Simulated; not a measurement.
Eu on a Mg site in MgO: two starts of the same cell

All numbers are calculated (PBE+U (Eu 6 eV), collinear spin, no spin-orbit coupling; PAW set soft_2, 420 eV, k-mesh 2×2×2 shifted by half a step), not measured.

The host crystal:

```cif
data_structure
_symmetry_space_group_name_H-M 'P 1'
_symmetry_Int_Tables_number 1
_cell_length_a 3.0077
_cell_length_b 3.0077
_cell_length_c 3.0077
_cell_angle_alpha 60.000
_cell_angle_beta 60.000
_cell_angle_gamma 60.000
_cell_volume 19.24
loop_
_atom_site_label
_atom_site_type_symbol
_atom_site_fract_x
_atom_site_fract_y
_atom_site_fract_z
_atom_site_occupancy
Mg1 Mg 0.00000 0.00000 0.00000 1
O1 O 0.50000 0.50000 0.50000 1
```

The dopant sits at (0.000, 0.000, 0.000) in fractions of that cell, in a supercell of 32 atoms (matrix rows [[1,1,1],[1,-3,1],[1,1,-3]]). The two runs start Eu with different moments and its neighbours at different distances; then the atoms relax.

| start | starting moment on Eu (μB) | final moment along the start's (μB) | moment of the cell (μB) | 4f electrons (Löwdin, with covalent weight) | nearest neighbours (Å) | gap on the mesh (eV) | carrier in a band of the host |
| --- | --- | --- | --- | --- | --- | --- | --- |
| first (2.13 Å to the neighbours) | 7 | 6.58 | 7.00 | 7.0 | 6 O at 2.30 | 2.91 | no |
| second (2.20 Å to the neighbours) | 6 | 6.59 | 7.00 | 7.0 | 6 O at 2.30 | 2.91 | no |

Which start ends lower?

Neither: both end within 0.01 eV.

Caveats: open f or d shells may hold a state above the lowest; the supercell is small; the atoms kept the symmetry of the start, so a distorted state could lie lower.

Time and hardware: 7 of the runs behind this took 1.7 to 44 s of wall time each (median 10 s), on 8 threads of Intel Xeon at 2.5 GHz (Skylake/Cascade Lake). For example: PBE single point (32 atoms), 4.4 s; PBE cell relaxation (2 atoms), 5.3 s; PBE phonon run, 10 s; PBE+U relaxation (3 runs, 32 atoms), 32 to 44 s each. Each time covers all that its run computed. The machines were shared, and the program was a development build.
